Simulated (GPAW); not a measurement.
# GaAs (P6_3mc) in GPAW: single point with LDA

Aim: the single point of GaAs with LDA.

Program: GPAW 26.7.0. These are calculated values, not measurements. Logs are shortened: lines on timing, memory, paths and dates and some standing lists are left out, and cuts for length are marked. The log counts tension as positive stress, the text compression.

## 1. The crystal as given

Symmetry: P6_3mc, No. 186, hexagonal system. The conventional cell has a = 3.994 Å, b = 3.994 Å, c = 6.586 Å, α = 90.00°, β = 90.00°, γ = 120.00°. Around As (site symmetry 3m) lie 4 Ga at 2.45 to 2.46 Å. Around Ga (site symmetry 3m) lie 4 As at 2.45 to 2.46 Å.

Measurements of this composition are mostly on another form, of space group No. 216.

## 2. Single point, LDA

Input file run.py:

```python
from ase import Atoms
from ase.dft.bandgap import bandgap
from ase.io import write
from ase.units import GPa
from gpaw import GPAW, PW

atoms = Atoms(['As', 'As', 'Ga', 'Ga'],
              cell=[[3.9935904432, 0.0, 0.0],
                    [-1.9967952216, 3.4585507761, 0.0],
                    [0.0, 0.0, 6.58610919]],
              scaled_positions=[[0.6666666667, 0.3333333333, 0.8740159],
                                [0.3333333333, 0.6666666667, 0.3740159],
                                [0.6666666667, 0.3333333333, 0.4999841],
                                [0.3333333333, 0.6666666667, 0.9999841]],
              pbc=True)

calc = GPAW(mode=PW(450),
            xc='LDA',
            kpts={'size': (6, 6, 4), 'gamma': True},
            occupations={'name': 'fermi-dirac', 'width': 0.05},
            nbands=18,
            maxiter=120,
            txt='gpaw.txt')
atoms.calc = calc
energy = atoms.get_potential_energy()
forces = atoms.get_forces()
stress = atoms.get_stress()
calc.write('gs.gpw')
write('result.traj', atoms)
print(f'Energy: {energy:.6f} eV')
print('Forces (eV/A):')
print(forces.round(4))
print('Stress (GPa):', (stress / GPa).round(3))
print('Fermi level:', round(calc.get_fermi_level(), 4), 'eV')
print(f'Gap: {bandgap(calc)[0]:.4f} eV, direct: {bandgap(calc, direct=True)[0]:.4f} eV')
```

Potentials or basis: the program's PAW data sets (release 1.2.1) made for this functional, pw.

On the command line:

```bash
OMP_NUM_THREADS=1 python run.py
```

gpaw.txt:

```text
__  _  _
 | _ |_)|_||  |
 |__||  | ||/\| - 26.7.0

Input parameters:
  mode=PW(ecut=450.00000000000006),
  kpts=MonkhorstPack(size=(6, 6, 4), gamma=True),
  maxiter=120,
  nbands=18,
  occupations=Occupations(name='fermi-dirac', width=0.05),
  xc=XC(name='LDA')

Diagonalizing LCAO Hamiltonian
Converting LCAO to pw mode

        Ga
            As

            Ga
        As

Atoms  # Å, Bohr magnetons
|   | symbol |         x |        y |        z |    initial magnetic moments |
|---|--------|-----------|----------|----------|-----------------------------|
| 0 |     As |  1.996795 | 1.152850 | 5.756364 | ( 0.0000,  0.0000,  0.0000) |
| 1 |     As | -0.000000 | 2.305701 | 2.463310 | ( 0.0000,  0.0000,  0.0000) |
| 2 |     Ga |  1.996795 | 1.152850 | 3.292950 | ( 0.0000,  0.0000,  0.0000) |
| 3 |     Ga | -0.000000 | 2.305701 | 6.586004 | ( 0.0000,  0.0000,  0.0000) |

Unit cell  # Å
| periodic |         x |        y |        z |  lengths |     angles |
|----------|-----------|----------|----------|----------|------------|
|      yes |  3.993590 | 0.000000 | 0.000000 | 3.993590 |  90.000000 |
|      yes | -1.996795 | 3.458551 | 0.000000 | 3.993590 |  90.000000 |
|      yes |  0.000000 | 0.000000 | 6.586109 | 6.586109 | 120.000000 |

Number of symmetries: 6
Symmetry operations  # r_c * U_cc + t_c -> r_c
|   | kind |            matrix            |
|---|------|------------------------------|
| 0 |  σ   |  1, 1, 0,  0,-1, 0,  0, 0, 1 |
| 1 |  E   |  1, 0, 0,  0, 1, 0,  0, 0, 1 |
| 2 |  C3  |  0, 1, 0, -1,-1, 0,  0, 0, 1 |
| 3 |  σ   |  0,-1, 0, -1, 0, 0,  0, 0, 1 |
| 4 |  σ   | -1, 0, 0,  1, 1, 0,  0, 0, 1 |
| 5 |  C3  | -1,-1, 0,  1, 0, 0,  0, 0, 1 |

BZ-sampling:
  Number of BZ points: 144
  Number of IBZ points: 24

  Monkhorst-Pack size: [6, 6, 4]
  Monkhorst-Pack shift: [0.08333333333333333, 0.08333333333333333, 0.125]

K-points  # in reciprocal-cell coordinates
|     |                                coordinates |     weight |
|-----|--------------------------------------------|------------|
|   0 | (  0.00000000,   0.00000000,   0.00000000) | 0.00694444 |
|   1 | (  0.00000000,   0.00000000,   0.25000000) | 0.01388889 |
|   2 | (  0.00000000,   0.00000000,   0.50000000) | 0.00694444 |
|   3 | (  0.16666667,   0.00000000,  -0.25000000) | 0.04166667 |
|   4 | (  0.16666667,   0.00000000,   0.00000000) | 0.04166667 |
|   5 | (  0.16666667,   0.00000000,   0.25000000) | 0.04166667 |
|   6 | (  0.16666667,   0.00000000,   0.50000000) | 0.04166667 |
|   7 | (  0.33333333,  -0.16666667,   0.00000000) | 0.04166667 |
|   8 | (  0.33333333,  -0.16666667,   0.25000000) | 0.08333333 |
|   9 | (  0.33333333,  -0.16666667,   0.50000000) | 0.04166667 |
| ... |                                            |            |
|  23 | (  0.50000000,   0.50000000,   0.50000000) | 0.02083333 |

Plane wave coefficients: 2000
Cutoff: 450.00000000000006 eV

Spin-components: 1 (collinear spins)
Bands:           18
Projectors:      20
Spin-degeneracy: 2
Datatype:        complex128

Parallelization:
  kpt:    1
  domain: 1
  band:   1

Density:
  Valence electrons: 16.0
  Components: 1
  Grid points: [20 20 35]
  Charge: 0.0  # |e|

Potential:
  Grid points: [20 20 35]

species:
  As:
    name:    Arsenic
    Z:       33.0
    valence: 5
    core:    28
    charge:  0.0  # [|e|]
    compensation charges:
      type: gauss
      rc: 0.33  # [Å]
      lmax: 2
    cutoffs:
      filter: 1.87  # [Å]
      core: 2.96  # [Å]
    projectors
    | kind |    occ | energy [eV] | rcut [Å] |
    |------|--------|-------------|----------|
    |   4s |  2.000 |     -14.691 |    1.058 |
    |   4p |  3.000 |      -5.342 |    1.058 |
    |    s |        |      12.520 |    1.058 |
    |    p |        |      21.869 |    1.058 |
    |    d |        |       0.000 |    1.058 |

    Using partial waves for As as LCAO basis

  Ga:
    name:    Gallium
    Z:       31.0
    valence: 3
    core:    28
    charge:  0.0  # [|e|]
    compensation charges:
      type: gauss
      rc: 0.37  # [Å]
      lmax: 2
    cutoffs:
      filter: 2.06  # [Å]
      core: 4.17  # [Å]
    projectors
    | kind |    occ | energy [eV] | rcut [Å] |
    |------|--------|-------------|----------|
    |   4s |  2.000 |      -9.167 |    1.164 |
    |   4p |  1.000 |      -2.734 |    1.164 |
    |    s |        |      18.045 |    1.164 |
    |    p |        |      24.478 |    1.164 |
    |    d |        |       0.000 |    1.164 |

    Using partial waves for Ga as LCAO basis

Reference energy: -228455.927853  # eV

eigensolver:
  PPCG
  Converge bands: occupied
  niter=2

density mixing:
  MSR1-Mixer
  Pratt-step length: 0.05
  Maximum mixing coefficient: 0.75
  Old densities: 10
  SVD Regularization: 0.005
  Good broyden scale: 1.0
  Trust region scale: 1.0
  Backstep threshold: 4.0
  History deletion threshold: 6.0
  Fourier metric: weight=20.0, sigma=0.015

occupation numbers:
  Fermi-Dirac:
    width: 0.0500  # eV

poisson solver:
  ecut: 3600.0000000000005  # eV

xc functional:
  name: None

convergence criteria:
- Maximum [total energy] change in last 3 cyles: 0.0005 eV / valence electron
- Maximum integral of absolute [dens]ity change: 0.0001 electrons / valence electron
- Maximum integral of absolute [eigenst]ate change: 4e-08 eV^2 / valence electron
maximum number of iterations: 120

SCF iterations
|iter     | |      energy | eigst |  dens |
|---------|-|-------------|-------|-------|
|iter:   1| |  -19.433280 | -0.65 |       |
|iter:   2| |  -19.388670 | -2.96 | -0.90 |
|iter:   3| |  -19.156608 | -2.20 | -0.93 |
|iter:   4| |  -19.152497 | -3.77 | -1.55 |
|iter:   5| |  -19.152164c| -4.86 | -2.09 |
|iter:   6| |  -19.152161c| -5.97 | -2.83 |
|iter:   7| |  -19.152162c| -7.51c| -3.57 |
|iter:   8| |  -19.152162c| -7.55c| -4.07c|

Converged in 8 steps
Energy contributions relative to reference atoms: (reference = -228455.927853)

Energy contributions:
  Kinetic:          50.687317
  Coulomb:         -45.252905
  Zero:              0.040919
  External:          0.000000
  Xc:              -24.627315
  Entropy:          -0.000356
  Spinorbit:         0.000000
  ----------------------------
  Free energy:     -19.152340
  Extrapolated:    -19.152162

dipole moment: (0.000008, -0.000084, 20.833701)  # |e|*Ang

Fermi level: 4.819
Eigenvalues  # (at kpt = [0.000, 0.000, 0.000])
| band index |      eig [eV] | occ [0-2] |
|------------|---------------|-----------|
|          0 |        -8.170 |     2.000 |
|          1 |        -6.571 |     2.000 |
|          2 |        -2.094 |     2.000 |
|          3 |         3.397 |     2.000 |
|          4 |         3.397 |     2.000 |
|          5 |         4.454 |     1.999 |
[... 8 lines left out ...]
|         14 |        10.030 |     0.000 |
|         15 |        11.716 |     0.000 |
|        ... |               |           |
|         17 |        12.695 |     0.000 |

Gap: 0.312 eV
Transition (v -> c):
  (s=0, k=0, n=7, [0.00, 0.00, 0.00]) -> (s=0, k=0, n=8, [0.00, 0.00, 0.00])
No difference between direct/indirect transitions

Forces  # eV/Ang
|        x |       y |        z |
|----------|---------|----------|
| -0.00000 | 0.00000 | -0.00501 |  # As   0
|  0.00000 | 0.00000 | -0.00919 |  # As   1
| -0.00000 | 0.00000 |  0.00607 |  # Ga   2
|  0.00000 | 0.00000 |  0.00820 |  # Ga   3

Stress tensor  # eV/Ang^3
|         x |         y |         z |
|-----------|-----------|-----------|
|  0.007963 | -0.000000 |  0.000000 |
| -0.000000 |  0.007963 | -0.000000 |
|  0.000000 | -0.000000 |  0.009769 |

# Writing to gs.gpw (mode='')
```

It took 14 s on 1 thread of Arm Neoverse V1, shared host; peak memory 0.17 GiB.

What came out:

```
Free energy            : -19.1523 eV
Pressure               : -1.4 GPa
Largest force          : 0.009 eV/Å
Band gap on the k mesh : 0.31 eV, direct
```

Forces in eV/Å, atoms in the order of the input:
```
As   0.000  0.000 -0.005
As   0.000  0.000 -0.009
Ga   0.000  0.000  0.006
Ga   0.000  0.000  0.008
```

Levels at points of the mesh, in eV from the valence-band top:
```
           k point  band 6  band 7  band 8  band 9  band 10  band 11
(0.00, 0.00, 0.00)   -0.19    0.00    0.00    0.31     0.59     3.46
(0.00, 0.00, 0.50)   -0.71   -0.71   -0.71    1.33     1.33     4.28
(0.50, 0.50, 0.00)   -2.72   -2.45   -1.22    1.22     2.21     3.72
(0.50, 0.50, 0.50)   -2.22   -2.10   -2.10    1.18     1.18     2.86
```

Caveat: the cutoff is short for stress and forces, so pressures can be off by a GPa or more. A k mesh can miss the band edges.
